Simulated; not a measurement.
input.yaml

```yaml
crystal:
  lattice:
    - [2.8453744468, 1.6427777028, 2.2087778453]
    - [-2.8453744468, 1.6427777028, 2.2087778453]
    - [0.0, -3.2855554056, 2.2087778453]
  atoms:
    - { symbol: Sc, position: [0.0, 0.0, 0.0] }
    - { symbol: F, position: [0.5, 0.2688870609, 0.7311129391] }
    - { symbol: F, position: [0.7311129391, 0.5, 0.2688870609] }
    - { symbol: F, position: [0.2688870609, 0.7311129391, 0.5] }
basis:
  ecutwfc: 420
kpoints:
  mp_grid: { grid: [9, 9, 9] }
hamiltonian:
  xc: pbe
scf:
  occupations: { method: gaussian, width: 0.02 }
output:
  forces: true
  stress: true
  eigenvalues: true
```

Command:
```bash
dft run input.yaml --threads 1 --pin off --max-ram 1331MiB --backend cpu --events-out ev --progress --plain --runs-dir out
```

These are results of an electronic-structure code, DFT PBE, scalar-relativistic, plane waves, PAW, not measurements.

From the run's log, abridged (iterations and final results):

```
SCF iter   1: F=—  HF=-4562.133083 eV  |F-HF|=—  |Δ(HF+E_count)|=         —  Δρ=4.02e-3  dr2=1.22e-2  ethr=1.77e-3  ⟨swp⟩=5.2  Hψ=6500  notcnv=0
SCF iter   2: F=—  HF=-4562.133541 eV  |F-HF|=—  |Δ(HF+E_count)|=   4.57e-4  Δρ=2.57e-3  dr2=2.59e-3  ethr=3.80e-5  ⟨swp⟩=2.0  Hψ=2756  notcnv=0
SCF iter   3: F=—  HF=-4562.133577 eV  |F-HF|=—  |Δ(HF+E_count)|=   3.62e-5  Δρ=1.10e-3  dr2=1.02e-3  ethr=8.10e-6  ⟨swp⟩=2.0  Hψ=2805  notcnv=0
SCF iter   4: F=—  HF=-4562.133725 eV  |F-HF|=—  |Δ(HF+E_count)|=   1.48e-4  Δρ=4.27e-4  dr2=1.64e-4  ethr=3.19e-6  ⟨swp⟩=2.7  Hψ=2433  notcnv=0
SCF iter   5: F=—  HF=-4562.133786 eV  |F-HF|=—  |Δ(HF+E_count)|=   6.07e-5  Δρ=1.08e-4  dr2=1.27e-5  ethr=5.12e-7  ⟨swp⟩=2.0  Hψ=2324  notcnv=0
SCF iter   6: F=—  HF=-4562.133624 eV  |F-HF|=—  |Δ(HF+E_count)|=   1.62e-4  Δρ=2.23e-5  dr2=4.79e-7  ethr=3.96e-8  ⟨swp⟩=2.0  Hψ=2400  notcnv=0
SCF iter   7: F=-4562.133625 eV  HF=-4562.133625 eV  |F-HF|=2.11e-8  |Δ(HF+E_count)|=   7.30e-7  Δρ=4.46e-6  dr2=1.39e-8  ethr=3.13e-10  ⟨swp⟩=5.0  Hψ=6901  notcnv=0
SCF 1 converged in 7 iterations: F = -4562.133625 eV  dr2 = 1.39e-8
SCF converged after 7 iterations
Free energy (F): -4562.133625 eV
Harris-Foulkes:  -4562.133625 eV  (|F-HF|=2.11e-8)
Internal energy: -4562.133625 eV  (E = F + TS)
E sigma→0 (E₀):  -4562.133625 eV
Fermi energy:    4.014377 eV
--- Per-component energies (eV) ---
  E_band       = -337.899056
  E_kinetic    = 866.011557
  E_local      = -2655.020513  (includes V_loc(G=0)·N_el)
  E_nonlocal   = 296.562542
  E_hartree    = 947.198541
  E_xc         = -340.995982
  E_vxc        = -432.096618  (∫ρ·V_xc dr)
  E_paw        = -1552.251048  (= ΣΔE_a)
  E_vpaw       = -307.759188  (= ΣTr[D̂ρ^β])
  E_aug_tail   = 0.006069  (compensation charges beyond the density's cutoff)
  E_ewald      = -2123.644791
  E_smearing   =  0.000000  (= −TS)
--- Forces (eV/Å), atoms counted from 1 ---
  atom   1  Sc     0.00000000     0.00000000     0.00000000
  atom   2  F      1.72644577    -2.99029178     0.00000000
  atom   3  F      1.72644577     2.99029178     0.00000000
  atom   4  F     -3.45289153     0.00000000     0.00000000
--- Stress (GPa, compression-positive) ---
      -23.491912       0.000000       0.000000
        0.000000     -23.491912       0.000000
        0.000000       0.000000      -1.677270
  P = ⅓ Tr σ = -16.2204 GPa (-162.204 kbar)
--- Band table (eV; the first three rows and the last of 85) ---
  k-point 0: bands = ["-47.9104", "-26.4059", "-26.3185", "-26.3185", "-18.0530", "-16.8725", "-16.8725", "-0.2252", "0.2047", "0.2047", "0.5602", "0.5602", "1.3983", "2.2858", "2.2858", "2.8952", "5.0357", "5.1305", "5.1305", "5.7372"]
  k-point 1: bands = ["-47.9102", "-26.4068", "-26.3212", "-26.3173", "-18.0297", "-16.9481", "-16.8195", "-0.2531", "0.1698", "0.2799", "0.4739", "0.6437", "1.4128", "2.1380", "2.3752", "2.8568", "5.0335", "5.1040", "5.1142", "5.7055"]
  k-point 2: bands = ["-47.9099", "-26.4094", "-26.3263", "-26.3160", "-17.9652", "-17.0456", "-16.7851", "-0.3069", "0.1911", "0.3485", "0.3909", "0.6984", "1.4642", "1.9548", "2.4310", "2.7701", "5.0046", "5.0494", "5.1014", "5.7066"]
  k-point 84: bands = ["-47.9070", "-26.4252", "-26.3370", "-26.3354", "-17.4060", "-17.2270", "-17.1511", "-0.5153", "-0.1786", "-0.0675", "0.0411", "1.4017", "1.8079", "1.8817", "2.5706", "2.7120", "5.1699", "5.2615", "5.2928", "5.5894"]
```

The run converged.

Cost: the PBE single point behind this (4 atoms in its input) took 9.4 s of wall time on one thread (processor not recorded). The program was a development build.
